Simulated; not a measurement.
Defect calculation, host AlN

Computed with an electronic-structure code, DFT PBE, scalar-relativistic, plane waves, PAW. Run with 420 eV cutoff, 2×2×2 k-mesh, shifted by half a step, Gaussian smearing of 0.01 eV, collinear spin in charge 0 alone.

Host crystal, relaxed:

```
Al N
1.0
     0.00000    2.20159    2.20159
     2.20159    0.00000    2.20159
     2.20159    2.20159    0.00000
Al N
1 1
Cartesian
  0.0000 0.0000 0.0000
  3.3024 3.3024 3.3024
```

Supercell of 32 atoms, rows in host cell vectors: 1 1 -3; -3 1 1; 1 1 1. Atoms relax at the host's cell, keeping the symmetry that the supercell leaves at the site. The cell is small, so energies carry finite-size errors of tenths of an eV. The host's Kohn–Sham gap is 3.31 eV. Atoms are taken from and returned to the elements' standard states. Charged cells are corrected for image charges with the computed static dielectric tensor (mean 8.7) and aligned with the host's potential at far atoms (alignment terms reach 0.22 eV; the program doubts the alignment in some charges, where it is up to 0.22 eV). No band-filling term is added, and the Fermi level counts from the host's valence band top.

The defect is a foreign atom on a N site at (0.750, 0.750, 0.750) of the host cell.

| charge | E_f at the valence band top (eV) | over the neutral state (eV) | moment (μB) | largest move (Å) | atoms near the site |
| --- | --- | --- | --- | --- | --- |
| +1 | -4.24 | -3.75 | 0.00 | 0.07 | 4 Al at 1.97 Å |
| 0 | -0.49 | 0.00 | 0.50 | 0.08 | 4 Al at 1.99 Å |
| -1 | 3.82 | 4.31 | 0.00 | 0.08 | 4 Al at 1.99 Å |

Among the charges computed the stable one is +1 at the valence band top and stays so across the gap. In charge 0, -1 the extra carrier would gain by moving to a band edge of the host, so it isn't bound in the gap. In charge 0, -1 the cell has partly filled bands: a level of the defect may be part filled, the carrier may sit in the host's bands, or levels may cross between the k points, so transitions that involve it are doubtful. Fractional moments come from partly filled bands of the small cell.

**Question.** Which element is it? Judge by the nearest distance in charge 0 and covalent radii.
A. In
B. Mn
C. O
D. Y
E. Ba

**Answer.** C. The nearest neighbour is Al at 1.99 Å, and the summed covalent radii with Al are 3.36 Å for Ba, 2.63 Å for In, 2.60 Å for Mn, 1.87 Å for O, 3.11 Å for Y, so O fits best. Bonds can miss such sums by a tenth of an ångström or more.

This zinc-blende form isn't the usual stable structure of the compound.

Timing: 7 of the runs behind this took 1.1 to 53 s of wall time each (median 7.5 s), on 1 to 4 threads of AMD EPYC 9R45 (Zen 5), where recorded. Among them: PBE single point, 1.1 s on 4 threads; PBE relaxation (3 runs), 7.5 to 53 s each on 4 threads. Launch command of the longest: `dft run input.yaml --threads 4 --pin off --max-ram 6144MiB --backend cpu --events-out ev --progress --plain --runs-dir out`. Each time covers all that its run computed. Some machines were shared with other jobs. The program was a development build.
